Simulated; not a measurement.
# Au (Fm-3m): further runs, part 2 of 2

The steps go on from the part before.

### 3 Projected density of states, LDA, collinear spin, ferromagnetic start (volume scaled by 0.96)

Input file input.yaml:

```yaml
crystal:
  lattice:
    - [0.0, 2.0074966285, 2.0074966285]
    - [2.0074966285, 0.0, 2.0074966285]
    - [2.0074966285, 2.0074966285, 0.0]
  atoms:
    - { symbol: Au, position: [0.0, 0.0, 0.0], spin: 0.5 }
kpoints:
  mp_grid: { grid: [11, 11, 11] }
  band_path:
    path:
      - [0.0, 0.0, 0.0]
      - [0.5, 0.0, 0.5]
      - [0.5, 0.25, 0.75]
      - [0.375, 0.375, 0.75]
      - [0.0, 0.0, 0.0]
      - [0.5, 0.5, 0.5]
      - [0.625, 0.25, 0.625]
      - [0.5, 0.25, 0.75]
    npoints: 6
scf:
  occupations: { method: cold, width: 0.05 }
hamiltonian:
  xc: lda
  pseudopotentials: { kind: all_electron, datasets: crystal }
magnetization:
  spin_polarized: true
output:
  forces: true
  stress: true
  eigenvalues: true
  fatbands: true
  dos: { projected: true, de: 0.2, e_range: [-20, 6] }
```

Potentials or basis: all-electron PAW datasets made for the crystal.

Started as:

```bash
dft run input.yaml --threads 1 --pin off --max-ram 2560MiB --backend cpu --events-out ev --progress --plain --runs-dir out
```

The program printed:

```text
Warning: RAYON_NUM_THREADS=1 ignored (pool sized by the plan → 1); use --threads N
hamiltonian.pseudopotentials.datasets: crystal makes datasets for this crystal and solves the spheres of its atoms anew in each pass: cutoff 260.0 eV, the density's 1040.0 eV; for an error of 0.50 meV an atom under PBE, 0.5 meV for the cell; an energy difference from a run of another recipe may be off by several times the error for the cell, under r2SCAN by more, where some 0.1 meV an atom stays at smaller errors; Au in spheres of 1.376 Å, 19 of its electrons in bands
Engine: dft, x86_64-unknown-linux-gnu
Pseudopotentials: kind: all_electron
Pseudopotential: Au, paw, valence charge 19, recommended cutoff 260 eV (normal), crystal/all_electron/lda/scalar/gaussian/Au, Koelling and Harmon's equation, gaussian nucleus
Functional definition: SPW92
  exchange = slater_x
  correlation = pw_c
a search for the magnetic state begins, with frozen cores and fixed partial waves. It gives no result and prints no iterations
the search for the magnetic state of this step took 13 SCF iterations with frozen cores. It stayed in its first state, in which the spheres begin
Crystal: 1 atoms, lattice volume = 16.181 Å³
Basis set: ecut = 260 eV, 169 PW (Γ)
Bands: 14, of which v1, the nominal top of the filled ones, is band 10 counted from 1 (9 counted from 0)
Symmetry: 48 space group operations
Space group: Fm-3m (ITA 225), of the structure as read, at distance tolerance 2.5e-5 Å
Magnetic group: BNS 225.116 (UNI 1618), of the structure as read, at distance tolerance 2.5e-5 Å
k-points: 56 of 1331
Non-local potential: Au, projectors of the file, l = 0: 3, l = 1: 2, l = 2: 2
PAW form: soft (Blöchl's): semilocal exchange-correlation on the pseudo side does not see the compensation charge
PAW one-centre angular grid: Au, 590 points (default); XC on its mesh's 1815 points in the sphere
Initial density: read from a saved state, or passed on in memory by an earlier SCF of this step, an earlier step, the calling program or the single point that the run made first
Starting moments: Σ|m| = 0.5 μB on 1 of 1 site; this step starts from the density that it was given
Initial wavefunctions: pseudopotential atomic-orbital guess
Functional: x = slater, c = lda
iter 1 solved again at ethr=7.92e-6 eV; its pass at ethr=1.00e-1 eV (dr2=1.50e-3 eV) is discarded
[... 10 lines left out ...]
SCF 1 converged in 7 iterations: F = -516940.701254 eV  dr2 = 1.31e-8
  Residual-converged pass: ⟨swp⟩=2.0  Hψ=2586  notcnv=0  max |occ|·‖R‖ = 3.5e-6 eV (tolerance 3.7e-6 eV)  dr2=1.29e-8  dr2_m=6.45e-19  dr2_onsite=1.31e-8  max |Δocc| = 1.3e-11
NSCF: frozen V_eff on 43 k-points
this state was not tested for a lower state beside it, because cold or Methfessel-Paxton smearing, or corrected tetrahedra, fill the levels in a way that the test cannot read (fill_not_monotonic; see scf.lower_state_search)
SCF converged after 7 iterations
Magnetization: -0.0000 μB (9.5000 up, 9.5000 down)
Absolute magnetization: 0.0000 μB (∫|ρ↑−ρ↓|)
Spin contamination: -0.0125 ħ² per cell (⟨S²⟩ above its minimum at these occupations)
Per-site moments (μB) at R_I (Å): [(7.363736040826114e-11, 1.1710994453577224)]
Free energy (F): -516940.701254 eV
Harris-Foulkes:  -516940.701255 eV  (|F-HF|=1.94e-8)
Internal energy: -516940.701587 eV  (E = F + TS)
E sigma→0 (E₀):  -516940.701365 eV
Entropy (-TS):   0.000332 eV (0.332 meV/atom)
Past the cutoff: the bands carry plane waves up to 1.75 times it, of which those up to 1.5 times it add -0.000720 eV an atom, each by itself; the spheres take 0.000875 eV an atom off the energy for waves past 1.75 times it
By the cutoff:   a pressure is off by up to 0.014 GPa (1.2 times the spheres' own share and the shells' term, over an atom's volume, and 0.004 GPa: a bound that held against runs at twice the plane waves)
Past the cutoffs: a stress includes 0.0002 GPa for waves and charges beyond them, in addition to the slope of what the spheres take
In the spheres:  the bands' charges fall short by 1.4e-6 e at most (sound up to 1e-3)
Fermi energy:    26.438515 eV
--- Per-component energies (eV) ---
  E_band       = -99.444295
  E_kinetic    = 216.870645
  E_local      = -1376.217323  (includes V_loc(G=0)·N_el)
  E_nonlocal   = 225.971689
  E_hartree    = 743.048334
  E_xc         = -71.527286
  E_vxc        = -93.015104  (∫ρ·V_xc dr)
  E_paw        = -519751.669226  (= ΣΔE_a)
  E_vpaw       = -6600.011163  (= ΣTr[D̂ρ^β])
  E_ewald      = -2968.044863
  E_smearing   = 0.000332  (= −TS)
  E_closure    = 6040.866444  (closes the sum)
  Σ components = -516940.701254   (vs F -516940.701254, Δ=0.00e0)
  The terms above E_closure are by the made datasets' own strengths, without shells solved beside the bands.
--- Forces (eV/Å), atoms counted from 1 ---
  atom   1  Au     0.00000000    -0.00000000     0.00000000
  max |Σ_I F_I| component: 8.22e-33 eV/Å
--- Stress (GPa, compression-positive) ---
        5.124487      -0.000000      -0.000000
        0.000000       5.124487       0.000000
       -0.000000      -0.000000       5.124487
  P = ⅓ Tr σ = 5.1245 GPa (51.245 kbar)
--- Band table (eV; the first three rows and the last of 112) ---
  k-point 0 ↑: bands = ["-79.2398", "-30.4423", "-30.4423", "-30.4423", "16.0151", "21.5508", "21.5508", "21.5508", "23.2361", "23.2361", "40.9161", "45.1446"]
  k-point 1 ↑: bands = ["-79.2385", "-30.4640", "-30.4455", "-30.4455", "16.3160", "21.4500", "21.6547", "21.6547", "23.1902", "23.1902", "41.2818", "43.5609"]
  k-point 2 ↑: bands = ["-79.2352", "-30.5221", "-30.4542", "-30.4542", "17.1395", "21.2825", "21.8429", "21.8429", "23.1903", "23.1903", "40.4965", "42.1589"]
  k-point 55 ↓: bands = ["-79.2192", "-30.6314", "-30.6168", "-30.5418", "20.1358", "20.7110", "21.3382", "23.0932", "24.8056", "30.8768", "32.5914", "33.6293"]
```

dos.tsv:

```text
# E-E_F[eV]	g_bin_mean(E)[states/eV]	N(E)	g_bin_mean_up(E)	g_bin_mean_dn(E)	N_up(E)	N_dn(E)
# format = dft-dos/2
# fermi_ev = 26.438515
# fermi_mp_grid = 11 11 11
# fermi_mp_shift = 0 0 0
# levels_not_solved_further = solved_sites
[... 4 lines left out ...]
-19.800000	0.000000e0	8.000000e0	0.000000e0	0.000000e0	4.000000e0	4.000000e0
-19.600000	0.000000e0	8.000000e0	0.000000e0	0.000000e0	4.000000e0	4.000000e0
-19.400000	0.000000e0	8.000000e0	0.000000e0	0.000000e0	4.000000e0	4.000000e0
-19.200000	0.000000e0	8.000000e0	0.000000e0	0.000000e0	4.000000e0	4.000000e0
-19.000000	0.000000e0	8.000000e0	0.000000e0	0.000000e0	4.000000e0	4.000000e0
[... 123 lines left out ...]
5.800000	4.011866e-1	2.059262e1	2.005933e-1	2.005933e-1	1.029631e1	1.029631e1
6.000000	4.402389e-1	2.067746e1	2.201195e-1	2.201195e-1	1.033873e1	1.033873e1
```

Wall time 10 s (1 thread of Intel Xeon Platinum 8488C (Sapphire Rapids), shared host); peak memory 0.55 GiB.

What came out:

| Item | Value |
| --- | --- |
| Free energy | -516940.7013 eV |
| Pressure | 5.1 GPa |
| Band gap along the path | none (metal or under the smearing width) |
| Net moment | 0.00 μB per cell |
| Absolute moment | 0.00 μB per cell |

Levels at the corners of the path, in eV from the Fermi level:
Spin up:
| point | band 6 | band 7 | band 8 | band 9 | band 10 | band 11 | band 12 | band 13 |
| --- | --- | --- | --- | --- | --- | --- | --- | --- |
| Γ | -4.89 | -4.89 | -4.89 | -3.20 | -3.20 | 14.48 | 18.71 | 18.71 |
| X | -7.15 | -1.92 | -1.52 | -1.52 | 0.89 | 6.21 | 10.15 | 10.15 |
| W | -5.42 | -5.42 | -3.40 | -1.52 | 4.98 | 6.53 | 6.53 | 9.87 |
| K | -6.16 | -3.99 | -2.90 | -2.02 | 4.01 | 4.88 | 7.83 | 12.93 |
| Γ | -4.89 | -4.89 | -4.89 | -3.20 | -3.20 | 14.48 | 18.71 | 18.71 |
| L | -4.93 | -4.93 | -1.88 | -1.88 | -1.18 | 3.40 | 13.95 | 17.47 |
| U | -6.16 | -3.99 | -2.90 | -2.02 | 4.01 | 4.88 | 7.83 | 12.93 |
| W | -5.42 | -5.42 | -3.40 | -1.52 | 4.98 | 6.53 | 6.53 | 9.87 |
Spin down:
| point | band 5 | band 6 | band 7 | band 8 | band 9 | band 10 | band 11 | band 12 | band 13 | band 14 |
| --- | --- | --- | --- | --- | --- | --- | --- | --- | --- | --- |
| Γ | -10.42 | -4.89 | -4.89 | -4.89 | -3.20 | -3.20 | 14.48 | 18.71 | 18.71 | 18.71 |
| X | -7.50 | -7.15 | -1.92 | -1.52 | -1.52 | 0.89 | 6.21 | 10.15 | 10.15 | 17.86 |
| W | -6.30 | -5.42 | -5.42 | -3.40 | -1.52 | 4.98 | 6.53 | 6.53 | 9.87 | 23.00 |
| K | -6.83 | -6.16 | -3.99 | -2.90 | -2.02 | 4.01 | 4.88 | 7.83 | 12.93 | 18.10 |
| Γ | -10.42 | -4.89 | -4.89 | -4.89 | -3.20 | -3.20 | 14.48 | 18.71 | 18.71 | 18.71 |
| L | -7.76 | -4.93 | -4.93 | -1.88 | -1.88 | -1.18 | 3.40 | 13.95 | 17.47 | 17.47 |
| U | -6.83 | -6.16 | -3.99 | -2.90 | -2.02 | 4.01 | 4.88 | 7.83 | 12.93 | 18.10 |
| W | -6.30 | -5.42 | -5.42 | -3.40 | -1.52 | 4.98 | 6.53 | 6.53 | 9.87 | 23.00 |

States per cell in windows of 0.5 eV (zero at the Fermi level; states under -8 eV left out):
| from (eV) | up | down | Au1 d up | Au1 d down | Au1 s up | Au1 s down | Au1 p up | Au1 p down |
| --- | --- | --- | --- | --- | --- | --- | --- | --- |
| -8.0 | 0.11 | 0.11 | 0.04 | 0.04 | 0.04 | 0.04 | 0.01 | 0.01 |
| -7.5 | 0.27 | 0.27 | 0.15 | 0.15 | 0.05 | 0.05 | 0.01 | 0.01 |
| -7.0 | 0.42 | 0.42 | 0.29 | 0.29 | 0.04 | 0.04 | 0.01 | 0.01 |
| -6.5 | 0.34 | 0.34 | 0.26 | 0.26 | 0.01 | 0.01 | 0.01 | 0.01 |
| -6.0 | 0.38 | 0.38 | 0.30 | 0.30 | 0.00 | 0.00 | 0.02 | 0.02 |
| -5.5 | 0.43 | 0.43 | 0.36 | 0.36 | 0.01 | 0.01 | 0.02 | 0.02 |
| -5.0 | 0.67 | 0.67 | 0.55 | 0.55 | 0.01 | 0.01 | 0.03 | 0.03 |
| -4.5 | 0.40 | 0.40 | 0.34 | 0.34 | 0.01 | 0.01 | 0.02 | 0.02 |
| -4.0 | 0.43 | 0.43 | 0.36 | 0.36 | 0.01 | 0.01 | 0.02 | 0.02 |
| -3.5 | 0.45 | 0.45 | 0.40 | 0.40 | 0.00 | 0.00 | 0.01 | 0.01 |
| -3.0 | 0.35 | 0.35 | 0.32 | 0.32 | 0.00 | 0.00 | 0.01 | 0.01 |
| -2.5 | 0.51 | 0.51 | 0.48 | 0.48 | 0.00 | 0.00 | 0.01 | 0.01 |
| -2.0 | 0.38 | 0.38 | 0.36 | 0.36 | 0.00 | 0.00 | 0.00 | 0.00 |
| -1.5 | 0.07 | 0.07 | 0.05 | 0.05 | 0.01 | 0.01 | 0.01 | 0.01 |
| -1.0 | 0.07 | 0.07 | 0.04 | 0.04 | 0.01 | 0.01 | 0.01 | 0.01 |
| -0.5 | 0.07 | 0.07 | 0.04 | 0.04 | 0.01 | 0.01 | 0.01 | 0.01 |
| 0.0 | 0.07 | 0.07 | 0.04 | 0.04 | 0.01 | 0.01 | 0.01 | 0.01 |
| 0.5 | 0.07 | 0.07 | 0.03 | 0.03 | 0.01 | 0.01 | 0.01 | 0.01 |
| 1.0 | 0.07 | 0.07 | 0.03 | 0.03 | 0.01 | 0.01 | 0.02 | 0.02 |
| 1.5 | 0.07 | 0.07 | 0.03 | 0.03 | 0.01 | 0.01 | 0.02 | 0.02 |
| 2.0 | 0.07 | 0.07 | 0.02 | 0.02 | 0.02 | 0.02 | 0.02 | 0.02 |
| 2.5 | 0.07 | 0.07 | 0.02 | 0.02 | 0.02 | 0.02 | 0.01 | 0.01 |
| 3.0 | 0.05 | 0.05 | 0.01 | 0.01 | 0.02 | 0.02 | 0.01 | 0.01 |
| 3.5 | 0.08 | 0.08 | 0.02 | 0.02 | 0.03 | 0.03 | 0.01 | 0.01 |
| 4.0 | 0.06 | 0.06 | 0.02 | 0.02 | 0.02 | 0.02 | 0.01 | 0.01 |
| 4.5 | 0.06 | 0.06 | 0.02 | 0.02 | 0.02 | 0.02 | 0.02 | 0.02 |
| 5.0 | 0.09 | 0.09 | 0.02 | 0.02 | 0.02 | 0.02 | 0.02 | 0.02 |
| 5.5 | 0.10 | 0.10 | 0.02 | 0.02 | 0.03 | 0.03 | 0.03 | 0.03 |

Caveat: the program warned that the printed levels may be off, so bands, gaps and densities of states are rough; spin-orbit coupling is left out, which moves the levels of the heavy elements; the starting moments weren't kept.
